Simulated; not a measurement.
**Point defect: Ni on a Ga site in GaP**

Method: DFT PBE, scalar-relativistic, plane waves, PAW. Run with 420 eV cutoff, 2×2×2 k-mesh, Gaussian smearing of 0.01 eV, collinear spin.

Host crystal, relaxed:

```
Ga P
1.0
     3.88110    0.00000    0.00000
    -1.94055    3.36113    0.00000
     0.00000    0.00000    6.39383
Ga P
2 2
Direct
  0.66667 0.33333 0.49995
  0.33333 0.66667 0.99995
  0.66667 0.33333 0.87405
  0.33333 0.66667 0.37405
```

Supercell of 48 atoms, rows in host cell vectors: -2 0 -1; 2 2 -1; 0 -2 -1. Atoms relax at the host's cell, keeping the symmetry that the supercell leaves at the site. The cell is small, so energies carry finite-size errors of tenths of an eV. The host's Kohn–Sham gap is 1.29 eV. Atoms are taken from and returned to the elements' standard states. Charged cells are corrected for image charges with the computed static dielectric tensor (mean 12.4) and aligned with the host's potential at far atoms (alignment terms reach 0.11 eV). No band-filling term is added, and the Fermi level counts from the host's valence band top.

Defect: Ni on a Ga site at (0.667, 0.333, 0.500) of the host cell.

Q: What is the formation energy of the neutral defect?

A: 1.65 eV.

Q: Does the neutral defect carry a moment, and how do its surroundings relax?

A: It changes the cell's moment by 2.25 μB (a fraction, from partly filled bands). The nearest neighbours before are 3 P at 2.38 Å, 1 P at 2.39 Å; after relaxation the atoms near the site are 3 P at 2.25 Å, 1 P at 2.27 Å; the largest move is 0.13 Å.

Q: Charges +1, 0, -1 were computed. Which is stable where in the gap?

A: Among the charges computed the stable one is 0 at the valence band top, changing to -1 at 0.35 eV. In charge +1 the extra carrier would gain by moving to a band edge of the host, so it isn't bound in the gap. In charge +1 the cell has partly filled bands: a level of the defect may be part filled, the carrier may sit in the host's bands, or levels may cross between the k points, so transitions that involve it are doubtful. Levels between neighbouring charges: (+1/0) -0.16 eV, (0/-1) 0.35 eV.

Cost: 4 runs of about 88 core-minutes in all, on Arm Neoverse V1 (shared hosts).